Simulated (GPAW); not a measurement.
Runs of GPAW 26.7.0 on MnS. The structure is cubic, space group F-43m (No. 216). Conventional cell: a = 4.947 Å, b = 4.947 Å, c = 4.947 Å, α = 90.00°, β = 90.00°, γ = 90.00°. Around Mn (site symmetry -43m) lie 4 S at 2.14 Å. S (site symmetry -43m) has 4 Mn at 2.14 Å as nearest neighbours. The cell is a database's computed one.

```csv
task,level,potentials or basis,cell,smearing,optimizer,fmax,max steps,convergence,band path,gap on the mesh (eV),pressure (GPa),moment (μB),relaxed volume (Å³/atom)
relaxation of cell and atoms,PBEsol,"PAW data sets generated in the run's folder for this functional, pw",relaxed,fermi-dirac 0.05 eV,LBFGS,0.02 eV/Å,60,density=1e-05 forces=0.0001,-,none,0.0,0.20,14.89
single point,PBE,"GPAW PAW data sets (gpaw-data 1.2.1), pw",as given,gaussian 0.011 eV,-,-,-,-,-,none,(c),0.22,-
band structure,LDA,"the program's PAW data sets (release 1.2.1) made for this functional, pw",as given,fermi-dirac 0.05 eV,-,-,-,-,"GXWKGLUWLK,UX",-,-7.2,0.12,-
band structure,PBEsol,"PAW data sets generated in the run's folder for this functional, pw",as given,fermi-dirac 0.05 eV,-,-,-,-,"GXWKGLUWLK,UX",-,-2.3,0.22,-
band structure,RPBE,"the program's PAW data sets (release 1.2.1) made for this functional, pw",as given,fermi-dirac 0.05 eV,-,-,-,-,"GXWKGLUWLK,UX",-,7.8,0.20,-
relaxation of cell and atoms,revPBE+D4,"the program's PAW data sets (release 1.2.1) made for this functional, pw",relaxed,fermi-dirac 0.05 eV,FIRE,0.02 eV/Å,100,density=1e-05 forces=0.0001,-,none,0.1,(b),(d)
relaxation of cell and atoms,RPBE+D4,"the program's PAW data sets (release 1.2.1) made for this functional, pw",relaxed,fermi-dirac 0.05 eV,BFGS,0.02 eV/Å,40,density=1e-05 forces=0.0001,-,none,0.1,0.17,14.75
relaxation of cell and atoms,PBE,"GPAW PAW data sets (gpaw-data 1.2.1), pw",relaxed to -2 GPa,fermi-dirac 0.05 eV,BFGS,0.01 eV/Å,40,density=1e-05 forces=0.0001,-,none,-2.0,(a),-
```

Alike in all rows: spin collinear, ferromagnetic start; k mesh 9 × 9 × 9; cutoff (eV) 600.

**Question.** Fill in the values left out.

**Answer.** (a) 0.24; (b) 0.18; (c) 3.8; (d) 14.79.

Caveats: the moment fell far below its start of 4 μB, so a state of higher moment may lie lower in energy; semilocal functionals often make such compounds metallic where correlation or magnetic order opens a gap, which also shifts bond lengths; each step starts from the last one's moments, so a moment once lost doesn't come back (some runs); the real-space grid changes only in steps as the cell moves (some runs); pairwise dispersion overbinds metals, which lowers pressure and volume (some runs).

A gap of «none» marks a metal or a gap under the smearing width.

Time and hardware: 8 timed runs behind this (inputs of 2 atoms) needed 42 s to 4.6 min of wall time each (median 92 s), on one thread of Arm Neoverse V1 or Arm Neoverse V2. Among them: PBE single point, 42 s; LDA band structure, 70 s; PBEsol band structure, 85 s; PBEsol cell relaxation, 99 s; RPBE+D4 cell relaxation, 3.8 min; revPBE+D4 cell relaxation, 4.6 min. This isn't a like-for-like benchmark. The hosts were shared with other jobs.
